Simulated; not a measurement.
## Which magnetic order does MnZn (Pm-3m) prefer in this cell?

```xyz
4
Lattice="3.0700 0.0000 0.0000 0.0000 3.0700 0.0000 0.0000 0.0000 6.1400" Properties=species:S:1:pos:R:3 pbc="T T T"
Mn    0.0000    0.0000    0.0000
Mn    0.0000    0.0000    3.0700
Zn    1.5350    1.5350    1.5350
Zn    1.5350    1.5350    4.6050
```

The source of the geometry is a structure as deposited in COD, repeated to hold the magnetic orders; atoms and cell stay fixed.

Settings: PBE, 11×11×6 k mesh, Fermi–Dirac smearing of 0.03 eV. PAW means the program on its default frozen-core files; LAPW is all-electron LAPW. Site moments are integrated in spheres about the atoms, whose radii differ between the methods. Start moments of the first PAW run (μB): Mn1 4, Mn2 4.

Energies count from the run that starts all moments parallel. Patterns list the atoms that start with 0.5 μB or more.

| start | ΔF PAW (meV/atom) | ΔF LAPW (meV/atom) | largest moment, PAW (μB) | M, PAW (μB/cell) | order at the end, PAW | P, PAW (GPa) |
| --- | --- | --- | --- | --- | --- | --- |
| Mn1↑, Mn2↑ | 0.0 | 0.0 | ? | 6.53 | kept | -4.7 |
| Mn1↑, Mn2↓ | +28.4 | +28.4 | 3.35 | 0.00 | kept | -3.3 |
| no spin polarisation | ? | – | 0.00 | 0.00 | – | -18.8 |

Task: What belongs in the row "Mn1↑, Mn2↑", column "largest moment, PAW (μB)"?

Result: 3.28.

Task: Give the missing entry: row "no spin polarisation", column "ΔF PAW (meV/atom)".

Result: +492.9.

Task: Map the PAW energies of the orders that kept their pattern on E = −Σ J s_i s_j over ordered pairs, with couplings only between Mn atoms 3.07 Å apart. What J follows?

Result: Per Mn atom, ΔE = Σ J·(n_parallel state − n_order), where n is the mean of Σ s_i s_j over a shell: Mn1↑, Mn2↓ has ΔE = +56.9 meV and Δn = 4.0. This gives J(3.07 Å) = +14.21 meV, which fits exactly since there are as many orders as couplings. All other shells are lumped into these numbers, so they are effective couplings.

The lowest of these ends as follows. Site moments (μB): Mn1 3.28, Mn2 3.28, Zn3 -0.07, Zn4 -0.07. Cell moment 6.53 μB. Orders of other supercells weren't tried and can lie lower.

The runs typed with the search for lower states off end where their start leads. These are results for the start and cell typed. The real compound can order otherwise, in a larger cell, or not at all, since semilocal functionals at zero temperature often overstate magnetism.

Cost: 5 timed runs behind this (inputs of 4 atoms) took 4.8 s to 1.7 min of wall time each (median 19 s), on 2 threads of Arm Neoverse V1. Launch command: `dft run input.yaml --threads 2 --pin off --max-ram 6144MiB --backend cpu --events-out ev --progress --plain --runs-dir out`. The hosts were shared, so the times are rough. The program was a development build.
